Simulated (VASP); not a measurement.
# Li2O (Fm-3m) in VASP: further runs

Aim: see how the results for Li2O move with the level of theory and the settings. Levels: revTPSS+D4, HSE06+D3(BJ). Tasks: electric field gradients, band structure.

All numbers are computed with VASP 6.6.1; they aren't measurements. Logs are shortened: lines on timing, memory, paths and dates and some standing lists are left out, and cuts for length are marked.

## 1. The undisturbed crystal

Symmetry: Fm-3m, No. 225, cubic system. The conventional cell has a = 4.654 Å, b = 4.654 Å, c = 4.654 Å, α = 90.00°, β = 90.00°, γ = 90.00°. O (site symmetry m-3m) has 8 Li at 2.02 Å as nearest neighbours. Li (site symmetry -43m) has 4 O at 2.02 Å as nearest neighbours.

The cell comes from a database or a generator and needn't be the stable form of this composition.

## 2. Electric field gradients, revTPSS+D4 (cell strained at random at fixed volume)

INCAR reads:

```
ALGO = Normal ; EDIFF = 1E-8
ENCUT = 600 ; ISIF = 2
ISMEAR = 0 ; IVDW = 13
LASPH = T ; LCHARG = F
LEFG = T ; LMIXTAU = T
LREAL = F ; LWAVE = F
METAGGA = RTPSS ; NELM = 60
PREC = Accurate ; SIGMA = 0.05
VDW_A1 = 0.44880597 ; VDW_A2 = 4.64042317
VDW_S6 = 1.0 ; VDW_S8 = 1.53089454
```

KPOINTS reads:

```
k-points
0
Gamma
  10 10 10
```

POSCAR reads:

```
Li2O
1.0
    0.0269220000      2.3077860000      2.2753480000
    2.3644060000     -0.0154640000      2.3177350000
    2.3572910000      2.3430570000     -0.0083490000
O Li
1 2
Direct
    0.0000000000      0.0000000000      0.0000000000
    0.2500000000      0.2500000000      0.2500000000
    0.7500000000      0.7500000000      0.7500000000
```

Potentials or basis: VASP PAW PBE potentials, release 64 (O_GW, Li_sv_GW).

On the command line:

```sh
$ cat potpaw_PBE.64/O_GW/POTCAR potpaw_PBE.64/Li_sv_GW/POTCAR > POTCAR
$ mpirun -np 1 vasp_std > vasp.out
```

OUTCAR:

```text
EDIFF = 1E-8
   ENCUT = 600
   ISIF = 2
   ISMEAR = 0
   IVDW = 13
   LASPH = T
   LREAL = F
   METAGGA = RTPSS
   NELM = 60
   PREC = Accurate

 ion  position               nearest neighbor table
   1  0.000  0.000  0.000-   3 1.99   2 1.99
   2  0.250  0.250  0.250-   1 1.99
   3  0.750  0.750  0.750-   1 1.99

  LATTYP: Found a triclinic cell.
 ALAT       =     5.7468059864
 B/A-ratio  =     0.5764250644
 C/A-ratio  =     0.8169651423
 COS(alpha) =     0.0042349115
 COS(beta)  =     0.4075196439
 COS(gamma) =     0.8703103456

  Lattice vectors:

 A1 = (  -2.3445990000,   4.6817710000,  -2.3684710000)
 A2 = (  -0.0071150000,   2.3585210000,  -2.3260840000)
 A3 = (  -4.6947750000,  -0.0198070000,  -0.0340380000)

Analysis of symmetry for initial positions (statically):
=====================================================================
 Subroutine PRICEL returns:
 Original cell was already a primitive cell.

 Routine SETGRP: Setting up the symmetry group for a
 triclinic supercell.

 Subroutine GETGRP returns: Found  2 space group operations
 (whereof  2 operations were pure point group operations)
 out of a pool of  2 trial point group operations.

The static configuration has the point symmetry S_2 .

Analysis of symmetry for dynamics (positions and initial velocities):
=====================================================================
 Subroutine PRICEL returns:
 Original cell was already a primitive cell.

 Routine SETGRP: Setting up the symmetry group for a
 triclinic supercell.

 Subroutine GETGRP returns: Found  2 space group operations
 (whereof  2 operations were pure point group operations)
 out of a pool of  2 trial point group operations.

The dynamic configuration has the point symmetry S_2 .

 Subroutine INISYM returns: Found  2 space group operations
 (whereof  2 operations are pure point group operations),
 and found     1 'primitive' translations

----------------------------------------------------------------------------------------

                                     Primitive cell

  volume of cell :      25.1964

  direct lattice vectors                    reciprocal lattice vectors
     0.026922000  2.307786000  2.275348000    -0.215525487  0.217623417  0.221317400
[... 143 lines left out ...]
 Fermi energy:         0.6978993158

 k-point     1 :       0.0000    0.0000    0.0000
  band No.  band energies     occupation
      1     -43.7958      2.00000
      2     -43.5084      2.00000
      3     -15.7871      2.00000
      4       0.2841      2.00000
      5       0.2955      2.00000
      6       0.3645      2.00000
      7       5.3036      0.00000
      8      12.2178      0.00000
      9      12.5048      0.00000
     10      12.8623      0.00000
[... 287 lines left out ...]
 k-point    24 :      -0.3000    0.2000   -0.0000
  band No.  band energies     occupation
      1     -43.6899      2.00000
      2     -43.5906      2.00000
      3     -15.5622      2.00000
      4      -1.9336      2.00000
      5      -0.7031      2.00000
      6      -0.2122      2.00000
      7       8.0948      0.00000
      8      10.5745      0.00000
      9      13.3918      0.00000
     10      13.7673      0.00000

 [... further k-points ...]

------------------------ aborting loop because EDIFF is reached ----------------------------------------

  DFT-D4 for vdW energy calculation

  Edisp (eV):   -0.24611

  FORCE on cell =-STRESS in cart. coord.  units (eV):
  Direction    XX          YY          ZZ          XY          YZ          ZX
  --------------------------------------------------------------------------------------
  -------------------------------------------------------------------------------------
  Total      -1.01081    -0.83020    -0.43654    -0.07417     0.18377    -0.12376
  in kB     -64.27520   -52.79017   -27.75886    -4.71607    11.68532    -7.86953
  external pressure =      -48.27 kB  Pullay stress =        0.00 kB

 VOLUME and BASIS-vectors are now :
 -----------------------------------------------------------------------------
  energy-cutoff  :      600.00
  volume of cell :       25.20
      direct lattice vectors                 reciprocal lattice vectors
     0.026922000  2.307786000  2.275348000    -0.215525487  0.217623417  0.221317400
     2.364406000 -0.015464000  2.317735000     0.212353665 -0.212883280  0.213405628
     2.357291000  2.343057000 -0.008349000     0.213682612  0.211040405 -0.216577357

 POSITION                                       TOTAL-FORCE (eV/Angst)
 -----------------------------------------------------------------------------------
      0.00000      0.00000      0.00000         0.000000      0.000000     -0.000000
      1.18715      1.15884      1.14618         0.002412     -0.003295     -0.005173
      3.56146      3.47653      3.43855        -0.002412      0.003295      0.005173
 -----------------------------------------------------------------------------------
    total drift:                                0.000000      0.000000      0.000000

  FREE ENERGIE OF THE ION-ELECTRON SYSTEM (eV)
  ---------------------------------------------------
  free  energy   TOTEN  =       -21.1848968439 eV

  energy  without entropy=      -21.1848968439  energy(sigma->0) =      -21.18489684

 Electric field gradients (V/A^2)
---------------------------------------------------------------------
 ion       V_xx      V_yy      V_zz      V_xy      V_xz      V_yz
---------------------------------------------------------------------
   1       0.938     0.206    -1.144     1.482     2.570    -3.859
   2      -0.190    -0.057     0.247     0.055     0.093    -0.137
   3      -0.190    -0.057     0.247     0.055     0.093    -0.137
---------------------------------------------------------------------

 Electric field gradients after diagonalization (V/A^2)
 (convention: |V_zz| > |V_xx| > |V_yy|)
----------------------------------------------------------------------
 ion       V_xx      V_yy      V_zz     asymmetry (V_yy - V_xx)/ V_zz
----------------------------------------------------------------------
   1       3.616     2.065    -5.681       0.273
   2      -0.250    -0.059     0.309       0.619
   3      -0.250    -0.059     0.309       0.619
----------------------------------------------------------------------

           NMR quadrupolar parameters

 Cq : quadrupolar parameter    Cq=e*Q*V_zz/h
 eta: asymmetry parameters     (V_yy - V_xx)/ V_zz
 Q  : nuclear electric quadrupole moment in mb (millibarn)
----------------------------------------------------------------------
 ion       Cq(MHz)       eta       Q (mb)
----------------------------------------------------------------------
   1      -0.014       0.273       1.000
   2       0.001       0.619       1.000
   3       0.001       0.619       1.000
----------------------------------------------------------------------
```

stdout:

```text
POSCAR found type information on POSCAR O Li
 POSCAR found :  2 types and       3 ions
 scaLAPACK will be used
 -----------------------------------------------------------------------------
|                                                                             |
|                                                                             |
|     You enforced a specific xc type in the INCAR file but a different       |
|     I HOPE YOU KNOW WHAT YOU ARE DOING!                                     |
|                                                                             |
 -----------------------------------------------------------------------------

 LDA part: xc-table for (None), standard interpolation
 POSCAR, INCAR and KPOINTS ok, starting setup
 FFT: planning ... GRIDC
 FFT: planning ... GRID_SOFT
 FFT: planning ... GRID
 WAVECAR not read
 entering main loop
ion   1
     0.0000293    -0.5026954     1.2993941     0.2541955    -0.8672115    -0.0964237
     0.0000403    -0.5026954     1.2993941     0.2541955    -0.8672114    -0.0964237
     0.0000555    -0.5026954     1.2993941     0.2541955    -0.8672114    -0.0964237
     0.0000765    -0.5026954     1.2993941     0.2541955    -0.8672114    -0.0964237
[... 23 lines left out ...]
     0.0000222    -0.0586515     0.1323675     0.0301190    -0.0918181    -0.0090268
     0.0000306    -0.0586515     0.1323675     0.0301190    -0.0918181    -0.0090268
     0.0000422    -0.0586515     0.1323675     0.0301190    -0.0918181    -0.0090268
     0.0000581    -0.0586515     0.1323675     0.0301190    -0.0918181    -0.0090268
```

Wall time 13 min (1 thread of Intel Xeon Platinum 8488C (Sapphire Rapids), shared host); peak memory 0.31 GiB.

What came out:

- Free energy: -21.1849 eV
- Pressure: -4.8 GPa
- Largest force: 0.007 eV/Å
- Band gap on the k mesh: 4.81 eV, indirect (least direct gap 4.94 eV)
- Dispersion energy per atom: -0.082 eV

Forces in eV/Å, atoms in the order of the input:
```
O    0.000  0.000  0.000
Li   0.002 -0.003 -0.005
Li  -0.002  0.003  0.005
```

Stress tensor (GPa, compression positive):
```
-6.43 -0.47 -0.79
-0.47 -5.28  1.17
-0.79  1.17 -2.78
```

Electric field gradients, principal values (V/Å²):
| atom | Vxx | Vyy | Vzz |
| --- | --- | --- | --- |
| 1 O | 2.065 | 3.616 | -5.681 |
| 2 Li | -0.059 | -0.250 | 0.309 |
| 3 Li | -0.059 | -0.250 | 0.309 |

Caveat: the PAW data sets were made with another functional, which shifts forces and pressure a little. A k mesh can miss the band edges.

## 3. Band structure, HSE06+D3(BJ) (volume scaled by 1.25)

POSCAR reads:

```
Li2O
1.0
    0.0000000000      2.5065278995      2.5065278995
    2.5065278995      0.0000000000      2.5065278995
    2.5065278995      2.5065278995      0.0000000000
O Li
1 2
Direct
    0.0000000000      0.0000000000      0.0000000000
    0.2500000000      0.2500000000      0.2500000000
    0.7500000000      0.7500000000      0.7500000000
```

INCAR.step1 reads:

```
PREC = Accurate ; ENCUT = 520
EDIFF = 1E-5 ; ISMEAR = -1
SIGMA = 0.1 ; LREAL = False
LASPH = True ; NELM = 80
ALGO = Normal ; ISIF = 2
LWAVE = True ; LCHARG = False
GGA = PE
```

INCAR.step2 reads:

```
PREC = Accurate ; ENCUT = 520
EDIFF = 1E-6 ; ISMEAR = -1
SIGMA = 0.1 ; LREAL = False
LASPH = True ; NELM = 80
ALGO = Normal ; ISIF = 2
LWAVE = False ; LCHARG = False
GGA = PE ; LHFCALC = True
HFSCREEN = 0.2 ; PRECFOCK = Normal
IVDW = 12 ; VDW_S6 = 1.0
VDW_S8 = 2.31 ; VDW_A1 = 0.383
VDW_A2 = 5.685 ; ISTART = 1
```

KPOINTS reads:

```
regular mesh
0
Gamma
  5 5 5
```

KPOINTS_OPT reads:

```
path GXWKGLUWLK,UX
10
line-mode
reciprocal
 0.0000000000  0.0000000000  0.0000000000  G
 0.5000000000  0.0000000000  0.5000000000  X

 0.5000000000  0.0000000000  0.5000000000  X
 0.5000000000  0.2500000000  0.7500000000  W

 0.5000000000  0.2500000000  0.7500000000  W
 0.3750000000  0.3750000000  0.7500000000  K

 0.3750000000  0.3750000000  0.7500000000  K
 0.0000000000  0.0000000000  0.0000000000  G

 0.0000000000  0.0000000000  0.0000000000  G
 0.5000000000  0.5000000000  0.5000000000  L

 0.5000000000  0.5000000000  0.5000000000  L
 0.6250000000  0.2500000000  0.6250000000  U

 0.6250000000  0.2500000000  0.6250000000  U
 0.5000000000  0.2500000000  0.7500000000  W

 0.5000000000  0.2500000000  0.7500000000  W
 0.5000000000  0.5000000000  0.5000000000  L

 0.5000000000  0.5000000000  0.5000000000  L
 0.3750000000  0.3750000000  0.7500000000  K

 0.6250000000  0.2500000000  0.6250000000  U
 0.5000000000  0.0000000000  0.5000000000  X
```

Potentials or basis: VASP PAW PBE potentials, release 64 (O, Li_sv).

On the command line:

```sh
$ cat potpaw_PBE.64/O/POTCAR potpaw_PBE.64/Li_sv/POTCAR > POTCAR
$ cp INCAR.step1 INCAR
$ mpirun -np 1 vasp_std > vasp.out
$ cp INCAR.step2 INCAR
$ mpirun -np 1 vasp_std > vasp.out
```

Wall time 12 min (1 thread of Intel Xeon 6975P-C (Granite Rapids), shared host); peak memory 0.29 GiB.

The run converged. Its results:

| Item | Value |
| --- | --- |
| Free energy | -17.0040 eV |
| Band gap on the k mesh | 5.18 eV, direct |
| Band gap along the path | 5.18 eV, direct |
| Dispersion energy per atom | -0.232 eV |

Levels at the corners of the path, in eV from the valence-band top:
```
point  band 2  band 3  band 4  band 5  band 6  band 7  band 8  band 9  band 10
    Γ  -46.07  -16.55    0.00    0.00    0.00    5.18   12.31   12.31    12.31
    X  -46.11  -16.31   -1.53   -1.09   -1.09    5.98   13.37   13.37    13.88
    X  -46.11  -16.31   -1.53   -1.09   -1.09    5.98   13.37   13.37    13.84
    W  -46.13  -16.31   -1.38   -1.32   -1.32    7.85   10.47   13.49    13.49
    W  -46.13  -16.31   -1.38   -1.32   -1.32    7.85   10.47   13.49    13.49
    K  -46.12  -16.31   -1.62   -1.39   -0.86    7.31   11.34   13.25    13.59
    K  -46.12  -16.31   -1.62   -1.39   -0.86    7.31   11.34   13.25    13.59
    Γ  -46.07  -16.55    0.00    0.00    0.00    5.18   12.31   12.31    12.31
    Γ  -46.07  -16.55    0.00    0.00    0.00    5.18   12.31   12.31    12.31
    L  -46.14  -16.36   -2.37   -0.36   -0.36    9.36    9.44   12.43    12.43
    L  -46.14  -16.36   -2.37   -0.36   -0.36    9.36    9.44   12.43    12.43
    U  -46.12  -16.31   -1.62   -1.39   -0.86    7.31   11.34   13.25    13.59
    U  -46.12  -16.31   -1.62   -1.39   -0.86    7.31   11.34   13.25    13.59
    W  -46.13  -16.31   -1.38   -1.32   -1.32    7.85   10.47   13.49    13.49
    W  -46.13  -16.31   -1.38   -1.32   -1.32    7.85   10.47   13.49    13.49
    L  -46.14  -16.36   -2.37   -0.36   -0.36    9.36    9.44   12.43    12.43
    L  -46.14  -16.36   -2.37   -0.36   -0.36    9.36    9.44   12.43    12.43
    K  -46.12  -16.31   -1.62   -1.39   -0.86    7.31   11.34   13.25    13.59
    U  -46.12  -16.31   -1.62   -1.39   -0.86    7.31   11.34   13.25    13.59
    X  -46.11  -16.31   -1.53   -1.09   -1.09    5.98   13.37   13.37    13.85
```

Caveat: the k mesh is coarse (spacing up to 0.43 Å⁻¹), so the values aren't converged, least of all with exact exchange; the cutoff is under 1.25 times the usual one of these potentials, so pressure, stress and relaxed cells hold a basis-set (Pulay) error; the PAW data sets were made with another functional, which shifts forces and pressure a little.

## 4. The reference run

An earlier run on the cell as given: functional PBE; potentials or basis VASP PAW PBE potentials, release 64 (O, Li_sv); cutoff 520 eV; k mesh 10 × 10 × 10; occupations fermi-dirac, width 0.05 eV; no spin polarisation.

- Band gap on the k mesh: 4.93 eV, indirect (least direct gap 5.12 eV)

## 5. Overview

| task | level | potentials or basis | cell | k mesh | cutoff (eV) | smearing | grid for exact exchange (PRECFOCK) | screening parameter | mesh quality | gap on the mesh (eV) |
| --- | --- | --- | --- | --- | --- | --- | --- | --- | --- | --- |
| electric field gradients | revTPSS+D4 | VASP PAW PBE potentials, release 64 (O_GW, Li_sv_GW) | cell strained at random at fixed volume | 10 × 10 × 10 | 600 | gaussian 0.05 eV | - | - | not flagged | 4.81 |
| band structure | HSE06+D3(BJ) | VASP PAW PBE potentials, release 64 (O, Li_sv) | volume scaled by 1.25 | 5 × 5 × 5 | 520 | fermi-dirac 0.1 eV | Normal | 0.2 1/A | coarse | 5.18 |
| single point | PBE | VASP PAW PBE potentials, release 64 (O, Li_sv) | as given | 10 × 10 × 10 | 520 | fermi-dirac 0.05 eV | - | - | not flagged | 4.93 |

Alike in all rows: no spin polarisation.

Caveats: some runs use coarse meshes; the PAW data sets were made with another functional, which shifts forces and pressure a little (some runs); the cutoff is under 1.25 times the usual one of these potentials, so pressure, stress and relaxed cells hold a basis-set (Pulay) error (some runs).

Total energies depend on the potentials used, so only differences within one code and one set of settings carry meaning.
